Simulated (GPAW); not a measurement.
# TiB2 (P6/mmm) in GPAW: equation of state with r2SCAN

Aim: the equation of state of TiB2 with r2SCAN.

All numbers are computed with GPAW 26.7.0; they aren't measurements. Logs are shortened: lines on timing, memory, paths and dates and some standing lists are left out, and cuts for length are marked. The log counts tension as positive stress, the text compression.

## (1) Starting point

It takes space group P6/mmm (No. 191, hexagonal). Conventional cell: a = 3.029 Å, b = 3.029 Å, c = 3.228 Å, α = 90.00°, β = 90.00°, γ = 120.00°. Ti (site symmetry 6/mmm) has 12 B at 2.38 Å as nearest neighbours. Around B (site symmetry -6m2) lie 3 B at 1.75 Å.

## (2) Equation of state, r2SCAN

Input file run.py:

```python
from ase import Atoms
from ase.eos import EquationOfState
from ase.io import Trajectory
from ase.units import GPa
from ase.parallel import parprint
from gpaw import GPAW, PW

atoms = Atoms(['Ti', 'B', 'B'],
              cell=[[3.0292, 0.0, 0.0],
                    [-1.5146, 2.6233641531, 0.0],
                    [0.0, 0.0, 3.2284]],
              scaled_positions=[[0.0, 0.0, 0.0],
                                [0.6666666667, 0.3333333333, 0.5],
                                [0.3333333333, 0.6666666667, 0.5]],
              pbc=True)

traj = Trajectory('eos.traj', 'w')
volumes, energies = [], []
for x in [0.94, 0.96, 0.98, 1.0, 1.02, 1.04, 1.06]:
    a = atoms.copy()
    a.set_cell(atoms.cell * x**(1 / 3), scale_atoms=True)
    calc = GPAW(mode=PW(800),
                xc='MGGA_X_R2SCAN+MGGA_C_R2SCAN',
                kpts={'size': (8, 8, 7), 'gamma': True},
                occupations={'name': 'fermi-dirac', 'width': 0.05},
                nbands=20,
                convergence={'density': 1e-05, 'energy': 1e-05},
                maxiter=150,
                txt=f'eos-{x:.2f}.txt')
    a.calc = calc
    energies.append(a.get_potential_energy(force_consistent=True))
    volumes.append(a.get_volume())
    p = -a.get_stress()[:3].mean() / GPa
    calc.write(f'eos-{x:.2f}.gpw')
    traj.write(a)
    parprint(f'{x:.2f} {volumes[-1]:10.4f} A^3 {energies[-1]:14.6f} eV {p:9.3f} GPa', flush=True)

v0, e0, B = EquationOfState(volumes, energies, eos='birchmurnaghan').fit()
parprint(f'V0 = {v0:.4f} A^3, E0 = {e0:.6f} eV, B0 = {B / GPa:.2f} GPa')
```

Potentials or basis: GPAW PAW data sets (gpaw-data 1.2.1), pw.

The run is started by

```sh
$ OMP_NUM_THREADS=1 mpirun -n 4 gpaw python run.py
```

The log of the run:

```text
__  _  _
 | _ |_)|_||  |
 |__||  | ||/\| - 26.7.0

Input parameters:
  mode=PW(ecut=800.0),
  convergence={'density': 1e-05, 'energy': 1e-05},
  kpts=MonkhorstPack(size=(8, 8, 7), gamma=True),
  maxiter=150,
  nbands=20,
  occupations=Occupations(name='fermi-dirac', width=0.05),
  xc=XC(name='MGGA_X_R2SCAN+MGGA_C_R2SCAN')

Diagonalizing LCAO Hamiltonian
Converting LCAO to pw mode

        B
           B

       Ti

Atoms  # Å, Bohr magnetons
|   | symbol |         x |        y |        z |    initial magnetic moments |
|---|--------|-----------|----------|----------|-----------------------------|
| 0 |     Ti |  0.000000 | 0.000000 | 0.000000 | ( 0.0000,  0.0000,  0.0000) |
| 1 |      B |  1.483681 | 0.856604 | 1.581248 | ( 0.0000,  0.0000,  0.0000) |
| 2 |      B | -0.000000 | 1.713207 | 1.581248 | ( 0.0000,  0.0000,  0.0000) |

Unit cell  # Å
| periodic |         x |        y |        z |  lengths |     angles |
|----------|-----------|----------|----------|----------|------------|
|      yes |  2.967362 | 0.000000 | 0.000000 | 2.967362 |  90.000000 |
|      yes | -1.483681 | 2.569811 | 0.000000 | 2.967362 |  90.000000 |
|      yes |  0.000000 | 0.000000 | 3.162496 | 3.162496 | 120.000000 |

Number of symmetries: 24
Symmetry operations  # r_c * U_cc + t_c -> r_c
|    | kind |            matrix            |
|----|------|------------------------------|
|  0 |  σ   |  1, 1, 0,  0,-1, 0,  0, 0, 1 |
|  1 |  C2  |  1, 1, 0,  0,-1, 0,  0, 0,-1 |
|  2 |  C6  |  1, 1, 0, -1, 0, 0,  0, 0, 1 |
|  3 |  S6  |  1, 1, 0, -1, 0, 0,  0, 0,-1 |
|  4 |  E   |  1, 0, 0,  0, 1, 0,  0, 0, 1 |
|  5 |  σ   |  1, 0, 0,  0, 1, 0,  0, 0,-1 |
|  6 |  σ   |  1, 0, 0, -1,-1, 0,  0, 0, 1 |
|  7 |  C2  |  1, 0, 0, -1,-1, 0,  0, 0,-1 |
|  8 |  σ   |  0, 1, 0,  1, 0, 0,  0, 0, 1 |
|  9 |  C2  |  0, 1, 0,  1, 0, 0,  0, 0,-1 |
| 10 |  C3  |  0, 1, 0, -1,-1, 0,  0, 0, 1 |
| 11 |  S3  |  0, 1, 0, -1,-1, 0,  0, 0,-1 |
| 12 |  C6  |  0,-1, 0,  1, 1, 0,  0, 0, 1 |
| 13 |  S6  |  0,-1, 0,  1, 1, 0,  0, 0,-1 |
| 14 |  σ   |  0,-1, 0, -1, 0, 0,  0, 0, 1 |
| 15 |  C2  |  0,-1, 0, -1, 0, 0,  0, 0,-1 |
| 16 |  σ   | -1, 0, 0,  1, 1, 0,  0, 0, 1 |
| 17 |  C2  | -1, 0, 0,  1, 1, 0,  0, 0,-1 |
| 18 |  C2  | -1, 0, 0,  0,-1, 0,  0, 0, 1 |
| 19 |  i   | -1, 0, 0,  0,-1, 0,  0, 0,-1 |
| 20 |  C3  | -1,-1, 0,  1, 0, 0,  0, 0, 1 |
| 21 |  S3  | -1,-1, 0,  1, 0, 0,  0, 0,-1 |
| 22 |  σ   | -1,-1, 0,  0, 1, 0,  0, 0, 1 |
| 23 |  C2  | -1,-1, 0,  0, 1, 0,  0, 0,-1 |

BZ-sampling:
  Number of BZ points: 448
  Number of IBZ points: 40

  Monkhorst-Pack size: [8, 8, 7]
  Monkhorst-Pack shift: [0.0625, 0.0625, 0.0]

K-points  # in reciprocal-cell coordinates
|     |                                coordinates |     weight |
|-----|--------------------------------------------|------------|
|   0 | (  0.00000000,   0.00000000,   0.00000000) | 0.00223214 |
|   1 | (  0.00000000,   0.00000000,   0.14285714) | 0.00446429 |
|   2 | (  0.00000000,   0.00000000,   0.28571429) | 0.00446429 |
|   3 | (  0.00000000,   0.00000000,   0.42857143) | 0.00446429 |
|   4 | (  0.12500000,   0.00000000,   0.00000000) | 0.01339286 |
|   5 | (  0.12500000,   0.00000000,   0.14285714) | 0.02678571 |
|   6 | (  0.12500000,   0.00000000,   0.28571429) | 0.02678571 |
|   7 | (  0.12500000,   0.00000000,   0.42857143) | 0.02678571 |
|   8 | (  0.25000000,  -0.12500000,   0.00000000) | 0.01339286 |
|   9 | (  0.25000000,  -0.12500000,   0.14285714) | 0.02678571 |
| ... |                                            |            |
|  39 | (  0.50000000,   0.50000000,   0.42857143) | 0.01339286 |

Plane wave coefficients: 1250
Cutoff: 800.0 eV

Spin-components: 1 (collinear spins)
Bands:           20
Projectors:      16
Spin-degeneracy: 2
Datatype:        complex128

Parallelization:
  kpt:    4
  domain: 1
  band:   1

Density:
  Valence electrons: 18.0
  Components: 1
  Grid points: [20 20 21]
  Charge: 0.0  # |e|

Potential:
  Grid points: [20 20 21]

species:
  Ti:
    name:    Titanium
    Z:       22.0
    valence: 12
    core:    10
    charge:  0.0  # [|e|]
    compensation charges:
      type: gauss
      rc: 0.38  # [Å]
      lmax: 2
    cutoffs:
      filter: 2.23  # [Å]
      core: 1.02  # [Å]
    projectors
    | kind |    occ | energy [eV] | rcut [Å] |
    |------|--------|-------------|----------|
    |   3s |  2.000 |     -62.623 |    1.270 |
    |   4s |  2.000 |      -4.466 |    1.270 |
    |   3p |  6.000 |     -38.862 |    1.058 |
    |   4p |  0.000 |      -1.466 |    1.058 |
    |   3d |  2.000 |      -4.258 |    1.058 |
    |    d |        |      22.953 |    1.058 |

    Using partial waves for Ti as LCAO basis

  B:
    name:    Boron
    Z:       5.0
    valence: 3
    core:    2
    charge:  0.0  # [|e|]
    compensation charges:
      type: gauss
      rc: 0.20  # [Å]
      lmax: 2
    cutoffs:
      filter: 1.14  # [Å]
      core: 1.38  # [Å]
    projectors
    | kind |    occ | energy [eV] | rcut [Å] |
    |------|--------|-------------|----------|
    |   2s |  2.000 |      -9.443 |    0.635 |
    |   2p |  1.000 |      -3.606 |    0.635 |
    |    s |        |      17.768 |    0.635 |
    |    p |        |      23.605 |    0.635 |
    |    d |        |       0.000 |    0.635 |

    Using partial waves for B as LCAO basis

Reference energy: -24562.993416  # eV

eigensolver:
  PPCG
  Converge bands: occupied
  niter=2

density mixing:
  MSR1-Mixer
  Pratt-step length: 0.05
  Maximum mixing coefficient: 0.75
  Old densities: 10
  SVD Regularization: 0.005
  Good broyden scale: 1.0
  Trust region scale: 1.0
  Backstep threshold: 4.0
  History deletion threshold: 6.0
  Fourier metric: weight=20.0, sigma=0.015

occupation numbers:
  Fermi-Dirac:
    width: 0.0500  # eV

poisson solver:
  ecut: 6400.0  # eV

xc functional:
  name: MGGA_X_R2SCAN+MGGA_C_R2SCAN with 2 nearest neighbor stencil

convergence criteria:
- Maximum integral of absolute [dens]ity change: 1e-05 electrons / valence electron
- Maximum [total energy] change in last 3 cyles: 1e-05 eV / valence electron
- Maximum integral of absolute [eigenst]ate change: 4e-08 eV^2 / valence electron
maximum number of iterations: 150

SCF iterations
|iter     | |      energy | eigst |  dens |
|---------|-|-------------|-------|-------|
|iter:   1| |  -35.440897 | +0.22 |       |
|iter:   2| |  -30.524403 | -1.64 | -0.95 |
|iter:   3| |  -29.388403 | -1.01 | -1.00 |
|iter:   4| |  -29.339894 | -2.13 | -1.59 |
|iter:   5| |  -29.352798 | -3.01 | -2.03 |
|iter:   6| |  -29.351715 | -3.96 | -2.44 |
|iter:   7| |  -29.351848 | -4.97 | -3.15 |
|iter:   8| |  -29.351850c| -6.62 | -3.95 |
|iter:   9| |  -29.351851c| -7.63c| -4.43 |
|iter:  10| |  -29.351851c| -7.68c| -5.17c|

Converged in 10 steps
Energy contributions relative to reference atoms: (reference = -24562.993416)

Energy contributions:
  Kinetic:          27.360306
  Coulomb:         -23.353174
  Zero:             -0.140364
  External:          0.000000
  Xc:              -33.218468
  Entropy:          -0.000301
  Spinorbit:         0.000000
  ----------------------------
  Free energy:     -29.352002
  Extrapolated:    -29.351851

dipole moment: (-4.723293, -8.180984, -10.067793)  # |e|*Ang

Fermi level: 12.451
Eigenvalues  # (at kpt = [0.000, 0.000, 0.000])
| band index |      eig [eV] | occ [0-2] |
|------------|---------------|-----------|
|          0 |       -46.852 |     2.000 |
|          1 |       -22.187 |     2.000 |
|          2 |       -21.812 |     2.000 |
|          3 |       -21.812 |     2.000 |
|          4 |        -2.461 |     2.000 |
|          5 |         9.474 |     2.000 |
[... 9 lines left out ...]
|         15 |        19.996 |     0.000 |
|         16 |        22.718 |     0.000 |
|        ... |               |           |
|         19 |        38.898 |     0.000 |

No gap
No difference between direct/indirect transitions

Stress tensor  # eV/Ang^3
|         x |         y |         z |
|-----------|-----------|-----------|
| -0.118848 |  0.000000 |  0.000000 |
|  0.000000 | -0.118848 |  0.000000 |
|  0.000000 |  0.000000 | -0.091538 |

# Writing to eos-0.94.gpw (mode='')
```

It took 2.1 min on 4 MPI ranks of Arm Neoverse V1, shared host; peak memory 0.49 GiB.

What came out:

* Equilibrium volume: 8.55 Å³/atom (rough: see the caveat)
* Bulk modulus at fixed shape and positions: 262 GPa (rough)

Energy against volume, from the lowest point:
```csv
volume (Å³/atom),energy (meV/atom)
8.039,27.39
8.210,11.66
8.381,2.77
8.552,0.00
8.723,2.83
8.894,10.75
9.065,23.32
```

Caveat: the cell was scaled at fixed shape and fractional positions, which overstates the stiffness of a crystal with free parameters, most of all of layers and chains; the PAW data sets were made with another functional, which shifts forces and pressure a little.
